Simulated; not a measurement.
Runs of the program on Re. Symmetry: P6_3/mmc, No. 194, hexagonal system. Conventional cell: a = 2.766 Å, b = 2.766 Å, c = 8.939 Å, α = 90.00°, β = 90.00°, γ = 120.00°. Re (site symmetry -6m2) has 12 Re at 2.75 to 2.77 Å as nearest neighbours. Around Re (site symmetry -3m) lie 12 Re at 2.75 to 2.77 Å.

```tsv
task	level	k mesh	cutoff (eV)	basis error allowed	pressure (GPa)	V0 of scaled cells (Å³/atom)	B0 (GPa)
band structure	r2SCAN	11 × 11 × 3	257	0.002 eV/atom	-3.1	-	-
band structure	LDA	11 × 11 × 3	257	0.002 eV/atom	-12.5	-	-
equation of state	PBEsol	11 × 11 × 3	-	0.001 eV/atom	-	(a)	389
band structure	PBE	11 × 11 × 3	257	0.002 eV/atom	3.4	-	-
single point	PBEsol	11 × 11 × 3	279	0.001 eV/atom	-6.7	-	-
equation of state	r2SCAN	11 × 11 × 3	-	0.002 eV/atom	-	14.69	(b)
band structure	PBEsol	8 × 8 × 2	257	0.002 eV/atom	(c)	-	-
band structure	PBEsol	11 × 11 × 3	257	0.002 eV/atom	-6.7	-	-
```

Alike in all rows: potentials or basis all-electron LAPW, scalar-relativistic; no spin polarisation; cell as given; smearing fermi-dirac 0.05 eV.

Question: Estimate the missing entries.

Answer: (a) 14.55; (b) 387; (c) -6.6.

Caveats: the cell was scaled at fixed shape and fractional positions, which overstates the stiffness of a crystal with free parameters, most of all of layers and chains (some runs); the k mesh is thin for a metal, which can move the energy by tens of meV per atom (some runs).

Not every run made on this cell is shown here.

Wall-clock times with 4 atoms in the input: PBEsol single point, 13 s; PBE band structure, 45 s; LDA band structure, 46 s; r2SCAN band structure, 53 s; PBEsol band structure (2 runs), 48 s to 2.1 min each; PBEsol equation of state, 94 s; r2SCAN equation of state, 4 min. They ran on 2 threads of various AMD EPYC, Arm Neoverse and Intel Xeon processors. Each time covers all that its run computed. The hosts were shared, and the program was a development build.
